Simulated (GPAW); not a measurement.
Crystal: ZnO (zincite).

```
CELL_PARAMETERS angstrom
3.24931 0.00000 0.00000
-1.62465 2.81398 0.00000
0.00000 0.00000 5.20571
ATOMIC_POSITIONS crystal
Zn 0.66667 0.33333 0.00000
Zn 0.33333 0.66667 0.50000
O 0.33333 0.66667 0.87901
O 0.66667 0.33333 0.37901
```

| Property | Result |
| --- | --- |
| Program | GPAW 26.7.0 |
| Task | relaxation of cell and atoms |
| Functional | revPBE |
| Potentials or basis | the program's PAW data sets (release 1.2.1) made for this functional |
| Cutoff | 800 eV |
| Basis | pw |
| k mesh | 6 × 6 × 3 |
| Occupations | fermi-dirac, width 0.05 eV |
| Spin | no spin polarisation |

At the start: pressure 9.1 GPa; volume 11.90 Å³/atom.

Problem. How do energy, volume and symmetry change on relaxing?

Solution. Over 6 steps the energy falls by 22.2 meV/atom and the volume is 12.71 Å³/atom (+6.9 %); space group P6_3mc (No. 186, to 0.05 Å).

The path:
```csv
step,energy change (eV),largest force (eV/Å),pressure (GPa),volume (Å³)
1,0.0000,0.0807,9.07,47.60
2,-0.0190,0.0568,7.93,47.94
3,-0.0874,0.0533,0.72,50.51
4,-0.0883,0.0500,0.13,50.75
5,-0.0885,0.0395,-0.03,50.82
6,-0.0888,0.0148,-0.13,50.86
```

Final structure:
```cif
data_structure
_symmetry_space_group_name_H-M 'P 1'
_symmetry_Int_Tables_number 1
_cell_length_a 3.3184
_cell_length_b 3.3184
_cell_length_c 5.3329
_cell_angle_alpha 90.000
_cell_angle_beta 90.000
_cell_angle_gamma 120.000
_cell_volume 50.86
loop_
_atom_site_label
_atom_site_type_symbol
_atom_site_fract_x
_atom_site_fract_y
_atom_site_fract_z
_atom_site_occupancy
Zn1 Zn 0.66667 0.33333 0.99916 1
Zn2 Zn 0.33333 0.66667 0.49915 1
O1 O 0.33333 0.66667 0.87986 1
O2 O 0.66667 0.33333 0.37986 1
```

Caveat: the k mesh is coarse; the real-space grid changes only in steps as the cell moves.

Timing: the revPBE cell relaxation behind this (4 atoms in its input) took 1.7 min (wall time) on one thread of Intel Xeon 6975P-C (Granite Rapids). The host was shared with other jobs, which can slow a run.
